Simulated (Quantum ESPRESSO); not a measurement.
# Pt (P6_3/mmc) in Quantum ESPRESSO: settings compared

The runs below take Pt through band structure, single point, equation of state, with PBEsol, LDA.

Program: Quantum ESPRESSO 7.5. These are calculated values, not measurements. Logs are shortened: lines on timing, memory, paths and dates and some standing lists are left out, and cuts for length are marked.

## Step 1: The structure

The structure is hexagonal, space group P6_3/mmc (No. 194). Conventional cell: a = 2.761 Å, b = 2.761 Å, c = 4.792 Å, α = 90.00°, β = 90.00°, γ = 120.00°. Pt (site symmetry -6m2) is surrounded by 12 Pt at 2.76 to 2.88 Å.

This isn't the form of Pt at room conditions, which is fcc.

## Step 2: Band structure, PBEsol

File pw.in:

```
&CONTROL
  calculation = 'scf'
  prefix = 'pwscf'
  outdir = './tmp'
  pseudo_dir = './pseudo'
  tprnfor = .true.
  tstress = .true.
  disk_io = 'low'
/
&SYSTEM
  ibrav = 0
  celldm(1) = 8
  nat = 2
  ntyp = 1
  ecutwfc = 45
  ecutrho = 360
  nbnd = 24
  occupations = 'smearing'
  smearing = 'fd'
  degauss = 0.00367493
/
&ELECTRONS
  conv_thr = 4d-10
  electron_maxstep = 120
  mixing_beta = 0.5
/
ATOMIC_SPECIES
Pt   195.0840 pt_pbesol_v1.4.uspp.F.UPF
CELL_PARAMETERS alat
  0.6521127419417   0.0000000000000   0.0000000000000
 -0.3260563709708   0.5647462006443   0.0000000000000
  0.0000000000000   0.0000000000000   1.1319776015634
ATOMIC_POSITIONS crystal
Pt     0.3333333333    0.6666666667    0.2500000000
Pt     0.6666666667    0.3333333333    0.7500000000
K_POINTS automatic
11 11 6 0 0 0
```

File bands.in:

```
&CONTROL
  calculation = 'bands'
  prefix = 'pwscf'
  outdir = './tmp'
  pseudo_dir = './pseudo'
  disk_io = 'low'
  verbosity = 'high'
/
&SYSTEM
  ibrav = 0
  celldm(1) = 8
  nat = 2
  ntyp = 1
  ecutwfc = 45
  ecutrho = 360
  nbnd = 24
  occupations = 'smearing'
  smearing = 'fd'
  degauss = 0.00367493
/
&ELECTRONS
  conv_thr = 1d-08
  electron_maxstep = 120
  mixing_beta = 0.5
  diago_full_acc = .true.
  startingwfc = 'random'
/
ATOMIC_SPECIES
Pt   195.0840 pt_pbesol_v1.4.uspp.F.UPF
CELL_PARAMETERS alat
  0.6521127419417   0.0000000000000   0.0000000000000
 -0.3260563709708   0.5647462006443   0.0000000000000
  0.0000000000000   0.0000000000000   1.1319776015634
ATOMIC_POSITIONS crystal
Pt     0.3333333333    0.6666666667    0.2500000000
Pt     0.6666666667    0.3333333333    0.7500000000
K_POINTS crystal
60
 0.0000000000  0.0000000000  0.0000000000 1
 0.0625000000  0.0000000000  0.0000000000 1
 0.1250000000  0.0000000000  0.0000000000 1
 0.1875000000  0.0000000000  0.0000000000 1
 0.2500000000  0.0000000000  0.0000000000 1
 0.3125000000  0.0000000000  0.0000000000 1
 0.3750000000  0.0000000000  0.0000000000 1
 0.4375000000  0.0000000000  0.0000000000 1
 0.5000000000  0.0000000000  0.0000000000 1
 0.4583333333  0.0833333333  0.0000000000 1
 0.4166666667  0.1666666667  0.0000000000 1
 0.3750000000  0.2500000000  0.0000000000 1
 0.3333333333  0.3333333333  0.0000000000 1
 0.2962962963  0.2962962963  0.0000000000 1
 0.2592592593  0.2592592593  0.0000000000 1
 0.2222222222  0.2222222222  0.0000000000 1
 0.1851851852  0.1851851852  0.0000000000 1
 0.1481481481  0.1481481481  0.0000000000 1
 0.1111111111  0.1111111111  0.0000000000 1
 0.0740740741  0.0740740741  0.0000000000 1
 0.0370370370  0.0370370370  0.0000000000 1
 0.0000000000  0.0000000000  0.0000000000 1
 0.0000000000  0.0000000000  0.1250000000 1
 0.0000000000  0.0000000000  0.2500000000 1
 0.0000000000  0.0000000000  0.3750000000 1
 0.0000000000  0.0000000000  0.5000000000 1
 0.0625000000  0.0000000000  0.5000000000 1
 0.1250000000  0.0000000000  0.5000000000 1
 0.1875000000  0.0000000000  0.5000000000 1
 0.2500000000  0.0000000000  0.5000000000 1
 0.3125000000  0.0000000000  0.5000000000 1
 0.3750000000  0.0000000000  0.5000000000 1
 0.4375000000  0.0000000000  0.5000000000 1
 0.5000000000  0.0000000000  0.5000000000 1
 0.4666666667  0.0666666667  0.5000000000 1
 0.4333333333  0.1333333333  0.5000000000 1
 0.4000000000  0.2000000000  0.5000000000 1
 0.3666666667  0.2666666667  0.5000000000 1
 0.3333333333  0.3333333333  0.5000000000 1
 0.3030303030  0.3030303030  0.5000000000 1
 0.2727272727  0.2727272727  0.5000000000 1
 0.2424242424  0.2424242424  0.5000000000 1
 0.2121212121  0.2121212121  0.5000000000 1
 0.1818181818  0.1818181818  0.5000000000 1
 0.1515151515  0.1515151515  0.5000000000 1
 0.1212121212  0.1212121212  0.5000000000 1
 0.0909090909  0.0909090909  0.5000000000 1
 0.0606060606  0.0606060606  0.5000000000 1
 0.0303030303  0.0303030303  0.5000000000 1
 0.0000000000  0.0000000000  0.5000000000 1
 0.5000000000  0.0000000000  0.5000000000 1
 0.5000000000  0.0000000000  0.3750000000 1
 0.5000000000  0.0000000000  0.2500000000 1
 0.5000000000  0.0000000000  0.1250000000 1
 0.5000000000  0.0000000000  0.0000000000 1
 0.3333333333  0.3333333333  0.0000000000 1
 0.3333333333  0.3333333333  0.1250000000 1
 0.3333333333  0.3333333333  0.2500000000 1
 0.3333333333  0.3333333333  0.3750000000 1
 0.3333333333  0.3333333333  0.5000000000 1
```

Potentials or basis: GBRV 1.5 PBEsol.

Run with:

```sh
> OMP_NUM_THREADS=1 mpirun -n 2 pw.x -nk 2 -in pw.in > pw.out
> OMP_NUM_THREADS=1 mpirun -n 2 pw.x -nk 2 -in bands.in > bands.out
```

pw.out:

```text
This program is part of the open-source Quantum ESPRESSO suite
     for quantum simulation of materials; please cite
[... 13 lines left out ...]
     --------------------
     sticks:   dense  smooth     PW     G-vecs:    dense   smooth      PW
     Sum         673     349    109                24631     8715    1581

     Using Slab Decomposition

     bravais-lattice index     =            0
     lattice parameter (alat)  =       8.0000  a.u.
     unit-cell volume          =     213.4439 (a.u.)^3
     number of atoms/cell      =            2
     number of atomic types    =            1
     number of electrons       =        32.00
     number of Kohn-Sham states=           24
     kinetic-energy cutoff     =      45.0000  Ry
     charge density cutoff     =     360.0000  Ry
     scf convergence threshold =      4.0E-10
     mixing beta               =       0.5000
     number of iterations used =            8  plain     mixing
     Exchange-correlation= SLA  PW   PSX  PSC
                           (   1   4  10   8   0   0   0)

     celldm(1)=   8.000000  celldm(2)=   0.000000  celldm(3)=   0.000000
     celldm(4)=   0.000000  celldm(5)=   0.000000  celldm(6)=   0.000000

     crystal axes: (cart. coord. in units of alat)
               a(1) = (   0.652113   0.000000   0.000000 )
               a(2) = (  -0.326056   0.564746   0.000000 )
               a(3) = (   0.000000   0.000000   1.131978 )

     reciprocal axes: (cart. coord. in units 2 pi/alat)
               b(1) = (  1.533477  0.885353 -0.000000 )
               b(2) = (  0.000000  1.770707  0.000000 )
               b(3) = (  0.000000 -0.000000  0.883410 )

     PseudoPot. # 1 for Pt read from file:
     pt_pbesol_v1.4.uspp.F.UPF
     Pseudo is Ultrasoft + core correction, Zval = 16.0
     Generated by new atomic code, or converted to UPF format
     Using radial grid of  985 points,  6 beta functions with:
                l(1) =   0
                l(2) =   0
                l(3) =   1
                l(4) =   1
                l(5) =   2
                l(6) =   2
     Q(r) pseudized with  8 coefficients,  rinner =    1.300   1.300   1.300
                                                       1.300   1.300

     atomic species   valence    mass     pseudopotential
     Pt               16.00   195.08400     Pt( 1.00)

     24 Sym. Ops., with inversion, found (12 have fractional translation)

   Cartesian axes

     site n.     atom                  positions (alat units)
         1        Pt     tau(   1) = (  -0.0000000   0.3764975   0.2829944  )
         2        Pt     tau(   2) = (   0.3260564   0.1882487   0.8489832  )

     number of k points=    64  Fermi-Dirac smearing, width (Ry)=  0.0037
                       cart. coord. in units 2pi/alat
        k(    1) = (   0.0000000   0.0000000   0.0000000), wk =   0.0027548
        k(    2) = (   0.0000000   0.0000000   0.1472350), wk =   0.0055096
        k(    3) = (   0.0000000   0.0000000   0.2944699), wk =   0.0055096
        k(    4) = (   0.0000000   0.0000000  -0.4417049), wk =   0.0027548
        k(    5) = (   0.0000000   0.1609734   0.0000000), wk =   0.0165289
        k(    6) = (   0.0000000   0.1609734   0.1472350), wk =   0.0330579
[... 56 lines left out ...]
        k(   63) = (   0.4182210   0.8853535   0.2944699), wk =   0.0330579
        k(   64) = (   0.4182210   0.8853535  -0.4417049), wk =   0.0165289

     Dense  grid:    24631 G-vectors     FFT dimensions: (  32,  32,  60)

     Smooth grid:     8715 G-vectors     FFT dimensions: (  24,  24,  40)

     Initial potential from superposition of free atoms

     starting charge      31.0000, renormalised to      32.0000

     negative rho (up, down):  3.798E-01 0.000E+00
     Starting wfcs are   24 randomized atomic wfcs

     Self-consistent Calculation

     iteration #  1     ecut=    45.00 Ry     beta= 0.50
     Davidson diagonalization with overlap
     ethr =  1.00E-02,  avg # of iterations =  5.0

     negative rho (up, down):  3.529E-01 0.000E+00

     total energy              =    -420.71365588 Ry
     estimated scf accuracy    <       1.65564608 Ry

     iteration #  2     ecut=    45.00 Ry     beta= 0.50
     Davidson diagonalization with overlap
     ethr =  5.17E-03,  avg # of iterations =  2.0

     negative rho (up, down):  3.541E-01 0.000E+00

     total energy              =    -421.09049813 Ry
     estimated scf accuracy    <       0.02362106 Ry
[... 37 lines left out ...]
     iteration #  7     ecut=    45.00 Ry     beta= 0.50
     Davidson diagonalization with overlap
     ethr =  1.55E-09,  avg # of iterations =  2.0

     negative rho (up, down):  3.524E-01 0.000E+00

     total energy              =    -421.09442255 Ry
     estimated scf accuracy    <          1.2E-09 Ry

     iteration #  8     ecut=    45.00 Ry     beta= 0.50
     Davidson diagonalization with overlap
     ethr =  3.81E-12,  avg # of iterations =  3.4

     negative rho (up, down):  3.524E-01 0.000E+00

     End of self-consistent calculation

          k = 0.0000 0.0000 0.0000 (  1135 PWs)   bands (ev):

   -31.6965 -31.5009 -31.5009 -31.4614 -31.4614 -31.3707  11.2078  13.8850
    17.0208  17.5564  17.5564  17.9219  17.9219  19.1786  19.1786  20.1778
    20.7575  20.7575  25.6040  36.0337  36.5991  38.1903  41.9417  41.9417

          k = 0.0000 0.0000 0.1472 (  1093 PWs)   bands (ev):

   -31.6751 -31.4983 -31.4983 -31.4640 -31.4640 -31.3930  11.4440  13.8434
    16.9642  17.5261  17.5261  17.8555  17.8555  19.2045  19.3472  19.3472
    20.7079  20.7079  27.0260  35.3825  37.2915  37.7164  41.1803  41.1803

          k = 0.0000 0.0000 0.2945 (  1106 PWs)   bands (ev):

   -31.6163 -31.4910 -31.4910 -31.4713 -31.4713 -31.4534  12.0969  13.6011
    16.8716  17.5027  17.5027  17.7043  17.7043  17.7687  19.7446  19.7446
    20.5260  20.5260  29.8535  34.6442  36.8849  37.0932  40.7936  40.7936
[... 355 lines left out ...]
          k = 0.4182 0.8854 0.2945 (  1085 PWs)   bands (ev):

   -31.7996 -31.7828 -31.7273 -31.6983 -31.4696 -31.4538  15.5780  16.0149
    16.3844  16.4360  17.1434  17.5918  18.5081  19.2094  20.5404  20.8550
    25.8417  26.2067  28.0890  29.0818  29.3925  31.8649  36.8137  37.1039

          k = 0.4182 0.8854-0.4417 (  1086 PWs)   bands (ev):

   -31.7943 -31.7943 -31.7154 -31.7154 -31.4558 -31.4558  15.7148  15.7148
    16.5242  16.5242  17.3433  17.3433  18.6939  18.6939  20.8264  20.8264
    26.7351  26.7351  27.6173  27.6173  30.4767  30.4767  37.8123  37.8123

     the Fermi energy is    20.9690 ev

!    total energy              =    -421.09442256 Ry
     estimated scf accuracy    <          1.5E-10 Ry
     smearing contrib. (-TS)   =      -0.00265505 Ry
     internal energy E=F+TS    =    -421.09176750 Ry

     The total energy is F=E-TS. E is the sum of the following terms:
     one-electron contribution =     -47.57121766 Ry
     hartree contribution      =      51.30936171 Ry
     xc contribution           =    -113.24555703 Ry
     ewald contribution        =    -311.58435453 Ry

     convergence has been achieved in   8 iterations

     negative rho (up, down):  3.524E-01 0.000E+00

     Forces acting on atoms (cartesian axes, Ry/au):

     atom    1 type  1   force =     0.00000000    0.00000000    0.00000000
     atom    2 type  1   force =     0.00000000    0.00000000    0.00000000

     Total force =     0.000000     Total SCF correction =     0.000000

     Computing stress (Cartesian axis) and pressure

     negative rho (up, down):  3.524E-01 0.000E+00
          total   stress  (Ry/bohr**3)                   (kbar)     P=     -117.14
  -0.00077228   0.00000000   0.00000000         -113.61        0.00        0.00
   0.00000000  -0.00077228   0.00000000            0.00     -113.61        0.00
   0.00000000   0.00000000  -0.00084426            0.00        0.00     -124.19

=------------------------------------------------------------------------------=
   JOB DONE.
=------------------------------------------------------------------------------=
```

Run time: 24 s. Hardware: 2 MPI ranks of Arm Neoverse V2, shared host; peak memory 0.2 GiB.

What came out:

```
Free energy            : -5729.2815 eV
Pressure               : -11.7 GPa
Band gap on the k mesh : none (metal or under the smearing width)
```

Levels at the corners of the path, in eV from the Fermi level:
| point | band 14 | band 15 | band 16 | band 17 | band 18 | band 19 |
| --- | --- | --- | --- | --- | --- | --- |
| Γ | -1.79 | -1.79 | -0.79 | -0.21 | -0.21 | 4.64 |
| M | 0.01 | 0.31 | 0.51 | 2.24 | 3.71 | 7.21 |
| K | -0.75 | -0.75 | -0.71 | 4.36 | 4.36 | 5.81 |
| Γ | -1.79 | -1.79 | -0.79 | -0.21 | -0.21 | 4.64 |
| A | -3.41 | -0.78 | -0.78 | -0.78 | -0.78 | 11.85 |
| L | -0.87 | 0.42 | 0.42 | 1.66 | 1.66 | 6.42 |
| H | -2.39 | -0.17 | -0.17 | 6.49 | 6.49 | 6.56 |
| A | -3.41 | -0.78 | -0.78 | -0.78 | -0.78 | 11.85 |
| L | -0.87 | 0.42 | 0.42 | 1.66 | 1.66 | 6.42 |
| M | 0.01 | 0.31 | 0.51 | 2.24 | 3.71 | 7.21 |
| K | -0.75 | -0.75 | -0.71 | 4.36 | 4.36 | 5.81 |
| H | -2.39 | -0.17 | -0.17 | 6.49 | 6.49 | 6.56 |

Caveat: spin-orbit coupling is left out, which moves the levels of the heavy elements.

## Step 3: Single point, LDA, 14.87 Å³/atom

File pw.in:

```
&CONTROL
  calculation = 'scf'
  prefix = 'pwscf'
  outdir = './tmp'
  pseudo_dir = './pseudo'
  tprnfor = .true.
  tstress = .true.
  disk_io = 'nowf'
/
&SYSTEM
  ibrav = 0
  nat = 2
  ntyp = 1
  ecutwfc = 45
  ecutrho = 360
  nbnd = 24
  occupations = 'smearing'
  smearing = 'fd'
  degauss = 0.00367493
/
&ELECTRONS
  conv_thr = 4d-10
  electron_maxstep = 120
  mixing_beta = 0.5
/
ATOMIC_SPECIES
Pt   195.0840 pt_lda_v1.4.uspp.F.UPF
CELL_PARAMETERS angstrom
   2.7043096880    0.0000000000    0.0000000000
  -1.3521548440    2.3420008895    0.0000000000
   0.0000000000    0.0000000000    4.6943078975
ATOMIC_POSITIONS crystal
Pt     0.3333333333    0.6666666667    0.2500000000
Pt     0.6666666667    0.3333333333    0.7500000000
K_POINTS automatic
11 11 6 0 0 0
```

Potentials or basis: GBRV 1.5 LDA.

Run with:

```sh
> OMP_NUM_THREADS=1 mpirun -n 2 pw.x -nk 2 -in pw.in > pw.out
```

Wall time 12 s (2 MPI ranks of Arm Neoverse V2, shared host); peak memory 0.18 GiB.

Results (log left out):

- Free energy: -5736.1732 eV
- Pressure: -0.8 GPa
- Band gap on the k mesh: none (metal or under the smearing width)

## Step 4: Single point, LDA, 15.18 Å³/atom

Changes to pw.in since step 3:

```diff
@@ -28,5 +28,5 @@
 CELL_PARAMETERS angstrom
-   2.7043096880    0.0000000000    0.0000000000
-  -1.3521548440    2.3420008895    0.0000000000
-   0.0000000000    0.0000000000    4.6943078975
+   2.7233547499    0.0000000000    0.0000000000
+  -1.3616773750    2.3584943969    0.0000000000
+   0.0000000000    0.0000000000    4.7273674930
 ATOMIC_POSITIONS crystal
```

Run with:

```sh
> OMP_NUM_THREADS=1 mpirun -n 2 pw.x -nk 2 -in pw.in > pw.out
```

It took 12 s on 2 MPI ranks of Arm Neoverse V2, shared host; peak memory 0.18 GiB.

The run converged. Its results:

| Item | Value |
| --- | --- |
| Free energy | -5736.1606 eV |
| Pressure | -6.8 GPa |
| Band gap on the k mesh | none (metal or under the smearing width) |

## Step 5: Single point, LDA, 15.50 Å³/atom

Changes to pw.in since step 4:

```diff
@@ -28,5 +28,5 @@
 CELL_PARAMETERS angstrom
-   2.7233547499    0.0000000000    0.0000000000
-  -1.3616773750    2.3584943969    0.0000000000
-   0.0000000000    0.0000000000    4.7273674930
+   2.7421371004    0.0000000000    0.0000000000
+  -1.3710685502    2.3747603895    0.0000000000
+   0.0000000000    0.0000000000    4.7599710578
 ATOMIC_POSITIONS crystal
```

Run with:

```sh
> OMP_NUM_THREADS=1 mpirun -n 2 pw.x -nk 2 -in pw.in > pw.out
```

Wall time 12 s (2 MPI ranks of Arm Neoverse V2, shared host); peak memory 0.2 GiB.

Results (log left out):

```yaml
Free_energy: -5736.1256 eV
Pressure: -12.0 GPa
Band_gap_on_the_k_mesh: none (metal or under the smearing width)
```

## Step 6: Single point, LDA, 15.81 Å³/atom

Changes to pw.in since step 5:

```diff
@@ -28,5 +28,5 @@
 CELL_PARAMETERS angstrom
-   2.7421371004    0.0000000000    0.0000000000
-  -1.3710685502    2.3747603895    0.0000000000
-   0.0000000000    0.0000000000    4.7599710578
+   2.7606656158    0.0000000000    0.0000000000
+  -1.3803328079    2.3908065546    0.0000000000
+   0.0000000000    0.0000000000    4.7921340000
 ATOMIC_POSITIONS crystal
```

Potentials or basis: GBRV 1.5 LDA.

Run with:

```sh
> OMP_NUM_THREADS=1 mpirun -n 2 pw.x -nk 2 -in pw.in > pw.out
```

Wall time 11 s (2 MPI ranks of Arm Neoverse V2, shared host); peak memory 0.2 GiB.

Results (log left out):

```yaml
Free_energy: -5736.0713 eV
Pressure: -16.6 GPa
Band_gap_on_the_k_mesh: none (metal or under the smearing width)
```

## Step 7: Single point, LDA, 16.13 Å³/atom

Changes to pw.in since step 6:

```diff
@@ -28,5 +28,5 @@
 CELL_PARAMETERS angstrom
-   2.7606656158    0.0000000000    0.0000000000
-  -1.3803328079    2.3908065546    0.0000000000
-   0.0000000000    0.0000000000    4.7921340000
+   2.7789487024    0.0000000000    0.0000000000
+  -1.3894743512    2.4066401720    0.0000000000
+   0.0000000000    0.0000000000    4.8238709117
 ATOMIC_POSITIONS crystal
```

Run with:

```sh
> OMP_NUM_THREADS=1 mpirun -n 2 pw.x -nk 2 -in pw.in > pw.out
```

Run time: 11 s. Hardware: 2 MPI ranks of Arm Neoverse V2, shared host; peak memory 0.2 GiB.

The run converged. Its results:

| Property | Result |
| --- | --- |
| Free energy | -5736.0002 eV |
| Pressure | -20.5 GPa |
| Band gap on the k mesh | none (metal or under the smearing width) |

## Step 8: Single point, LDA, 16.45 Å³/atom

Changes to pw.in since step 7:

```diff
@@ -28,5 +28,5 @@
 CELL_PARAMETERS angstrom
-   2.7789487024    0.0000000000    0.0000000000
-  -1.3894743512    2.4066401720    0.0000000000
-   0.0000000000    0.0000000000    4.8238709117
+   2.7969943295    0.0000000000    0.0000000000
+  -1.3984971647    2.4222681435    0.0000000000
+   0.0000000000    0.0000000000    4.8551956265
 ATOMIC_POSITIONS crystal
```

Run with:

```sh
> OMP_NUM_THREADS=1 mpirun -n 2 pw.x -nk 2 -in pw.in > pw.out
```

It took 11 s on 2 MPI ranks of Arm Neoverse V2, shared host; peak memory 0.2 GiB.

Results (log left out):

- Free energy: -5735.9145 eV
- Pressure: -24.0 GPa
- Band gap on the k mesh: none (metal or under the smearing width)

## Step 9: Single point, LDA, 16.76 Å³/atom

Changes to pw.in since step 8:

```diff
@@ -28,5 +28,5 @@
 CELL_PARAMETERS angstrom
-   2.7969943295    0.0000000000    0.0000000000
-  -1.3984971647    2.4222681435    0.0000000000
-   0.0000000000    0.0000000000    4.8551956265
+   2.8148100603    0.0000000000    0.0000000000
+  -1.4074050301    2.4376970190    0.0000000000
+   0.0000000000    0.0000000000    4.8861212732
 ATOMIC_POSITIONS crystal
```

Potentials or basis: GBRV 1.5 LDA.

Run with:

```sh
> OMP_NUM_THREADS=1 mpirun -n 2 pw.x -nk 2 -in pw.in > pw.out
```

Run time: 13 s. Hardware: 2 MPI ranks of Arm Neoverse V2, shared host; peak memory 0.2 GiB.

The run converged. Its results:

| Item | Value |
| --- | --- |
| Free energy | -5735.8160 eV |
| Pressure | -26.9 GPa |
| Band gap on the k mesh | none (metal or under the smearing width) |

## Step 10: Equation of state, LDA

No new run: the results of the series are fitted here.

What came out:

- Equilibrium volume: 14.86 Å³/atom (rough: see the caveat)
- Bulk modulus at fixed shape and positions: 304 GPa (rough)

Energy against volume, from the lowest point:
```tsv
volume (Å³/atom)	energy (meV/atom)
14.866	0.00
15.182	6.33
15.498	23.81
15.815	50.95
16.131	86.53
16.447	129.38
16.763	178.63
```

Caveat: the minimum lies near or beyond the end of the volumes run; the cell was scaled at fixed shape and fractional positions, which overstates the stiffness of a crystal with free parameters, most of all of layers and chains. Spin-orbit coupling is left out, which matters for the levels of Pt.
